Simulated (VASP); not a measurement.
Set up this calculation in VASP 6.6.1, as the native input.

```
Task                   : single point
Functional             : PBEsol
Potentials or basis    : VASP PAW PBE potentials, release 64 (K_sv, Cd, F)
Cutoff                 : 520 eV
k mesh                 : 6 × 6 × 6
Occupations            : gaussian, width 0.05 eV
Spin                   : no spin polarisation
Dipole correction      : no
Further INCAR settings : ALGO = Fast; EDIFF = 1e-07; NBANDS = 29
```

The structure of KCdF3 lies in POSCAR:

```
KCdF3
1.0
    4.3820890200      0.0000000000      0.0000000000
    0.0000000000      4.3820890200      0.0000000000
    0.0000000000      0.0000000000      4.3820890200
K Cd F
1 1 3
Direct
    0.0000000000      0.0000000000      0.0000000000
    0.4714747922      0.5000000000      0.5000000000
    0.0000000000      0.5000000000      0.5000000000
    0.5000000000      0.0000000000      0.5000000000
    0.5000000000      0.5000000000      0.0000000000
```

The cell comes from a database or a generator and needn't be the stable form of this composition.

The cell isn't the ideal one: all Cd atoms moved +0.125 Å, as atom 2 towards its neighbour atom 3 (F) at 2.191 Å.

These files were run (other wordings do the same):

INCAR

```
SYSTEM = KCdF3
  ALGO = Fast
  EDIFF = 1E-7
  ENCUT = 520
  GGA = PS
  ISIF = 2
  ISMEAR = 0
  LASPH = .True.
  LCHARG = .True.
  LELF = .True.
  LREAL = .False.
  LVHAR = .True.
  LWAVE = .False.
  NBANDS = 29
  NELM = 100
  PREC = Accurate
  SIGMA = 0.05
```

KPOINTS

```
k-points
0
Gamma
  6 6 6
  0 0 0
```

Potentials or basis: VASP PAW PBE potentials, release 64 (K_sv, Cd, F).

The run is started by

```console
$ cat potpaw_PBE.64/K_sv/POTCAR potpaw_PBE.64/Cd/POTCAR potpaw_PBE.64/F/POTCAR > POTCAR
$ mpirun -np 1 vasp_std > vasp.out
```

It gave:

```
Pressure               : 1.3 GPa
Largest force          : 1.431 eV/Å
Band gap on the k mesh : 2.95 eV, indirect (least direct gap 4.64 eV)
```

Caveat: the PAW data sets were made with another functional, which shifts forces and pressure a little.

It took 120 s on 1 thread of Intel(R) Xeon(R) Platinum 8259CL CPU @ 2.50GHz (Skylake/Cascade Lake), with other jobs on the host, peak memory 0.26 GiB.
